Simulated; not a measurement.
# Co$_{3}$W: how the plane-wave cutoff moves the results

Level of theory: DFT PBEsol, scalar-relativistic, plane waves, PAW.

```yaml
crystal:
  lattice:
    - [3.56687, 0.00000, 0.00000]
    - [0.00000, 3.56687, 0.00000]
    - [0.00000, 0.00000, 3.56687]
  atoms:
    - { symbol: Co, position: [0.50000, 0.50000, 0.00000] }
    - { symbol: Co, position: [0.50000, 0.00000, 0.50000] }
    - { symbol: Co, position: [0.00000, 0.50000, 0.50000] }
    - { symbol: W, position: [0.00000, 0.00000, 0.00000] }
```

The Γ-centred k-mesh is 12×12×12. The occupation rule is Gaussian smearing, 0.1 eV and the list of starting moments (μB, in atom order) is -0.27 -0.27 -0.27 0. The check for lower electronic states after the SCF is on and the valence charge of the PAW sets is Co 17, W 14.

The atoms are held and the plane-wave cutoff is swept. Energies are extrapolated to zero smearing and count from the reference run, 850 eV. The cell isn't necessarily relaxed at this level. Spin–orbit coupling is left out. Pressure is positive in compression and holds a correction for the finite cutoff (Pulay stress).

Times are rough; the reference took 87 s on 1 thread of Intel(R) Xeon(R) Platinum 8259CL CPU @ 2.50GHz (Skylake/Cascade Lake), on a shared host, peak memory 0.87 GiB.

**Question.** One run gave ΔE = 3366 meV/atom and P = 10.18 GPa. Which plane-wave cutoff did it use, of 150, 200, 250, 300, 350, 380, 420, 460, 520, 600, 700?

**Answer.** 250 eV. All runs:

| cutoff (eV) | ΔE (meV/atom) | P (GPa) | cell moment (μB) | plane waves at Γ | wall time (s) |
| --- | --- | --- | --- | --- | --- |
| 150 | 81472 | -27.85 | 0.00 | 179 | 17 |
| 200 | 17427 | -74.20 | -0.65 | 257 | 25 |
| 250 | 3366 | 10.18 | -0.81 | 437 | 23 |
| 300 | 445 | -1.85 | -0.55 | 515 | 25 |
| 350 | 42.9 | -4.29 | -0.60 | 691 | 29 |
| 380 | 9.52 | -4.09 | -0.60 | 751 | 36 |
| 420 | 2.68 | -4.07 | -0.60 | 895 | 34 |
| 460 | 1.73 | -4.07 | -0.60 | 1021 | 47 |
| 520 | 0.93 | -4.08 | -0.60 | 1213 | 50 |
| 600 | 0.57 | -4.09 | -0.60 | 1503 | 48 |
| 700 | 0.14 | -4.09 | -0.60 | 1935 | 61 |
| 850 | 0.00 | -4.09 | -0.60 | 2517 | 87 |